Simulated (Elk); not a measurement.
Momentum density of Ca (Pm-3m)

```xyz
1
Lattice="2.6150 0.0000 0.0000 0.0000 2.6150 0.0000 0.0000 0.0000 2.6150" Properties=species:S:1:pos:R:3 pbc="T T T"
Ca    0.0000    0.0000    0.0000
```

Unless marked otherwise, the numbers come from LDA, all-electron APW+lo in Elk 11.2.3 with local patches, scalar-relativistic. k mesh 10×10×10, Fermi-Dirac smearing of 0.027 eV, RKmax 7.5. Cell and positions are as listed in the database, not relaxed. This phase needn't be the one found at ambient conditions.

The momentum density of the 10 electrons in bands (cores left out) is summed up to 8 bohr⁻¹ and integrated over planes: J(p) = ∬ ρ(p) d²p⊥, in electrons a cell per bohr⁻¹, impulse approximation, no correlation correction.

What are the directional profiles (Cartesian directions)?

| p (bohr⁻¹) | J[100] | J[110] | J[111] |
| --- | --- | --- | --- |
| 0.00 | 4.189 | 4.384 | 4.372 |
| 0.25 | 4.112 | 4.093 | 4.152 |
| 0.50 | 3.591 | 3.537 | 3.495 |
| 0.75 | 2.930 | 2.876 | 2.859 |
| 1.00 | 2.148 | 2.134 | 2.177 |
| 1.25 | 1.478 | 1.458 | 1.393 |
| 1.50 | 0.929 | 0.942 | 0.967 |
| 1.75 | 0.597 | 0.625 | 0.646 |
| 2.00 | 0.432 | 0.416 | 0.394 |
| 2.25 | 0.282 | 0.268 | 0.267 |
| 2.50 | 0.178 | 0.174 | 0.183 |
| 2.75 | 0.119 | 0.125 | 0.121 |
| 3.00 | 0.092 | 0.095 | 0.094 |
| 3.25 | 0.077 | 0.074 | 0.076 |
| 3.50 | 0.062 | 0.060 | 0.061 |
| 3.75 | 0.051 | 0.053 | 0.053 |
| 4.00 | 0.046 | 0.048 | 0.048 |

How many electrons have |p| along the first direction under 4 bohr⁻¹?

Twice the area under J[100] is 9.60 (the cutoff trims the planes, and the coarse grid in p adds an error of a per cent or so) of 10; the rest lies at higher momentum, in the tails that orthogonality to the cores and any tightly bound shells give, or beyond the cutoff.

Caveats: this read-out of Elk was held against a second program or published values on a few crystals only; momentum cutoff trims the tails of tight shells; anisotropy of a metal carries mesh noise.

Timing: the Elk run behind this took 20 s of wall time on one thread of Arm Neoverse V1. The command was `OMP_NUM_THREADS=1 elk`. The host was shared with other jobs, which can slow a run.
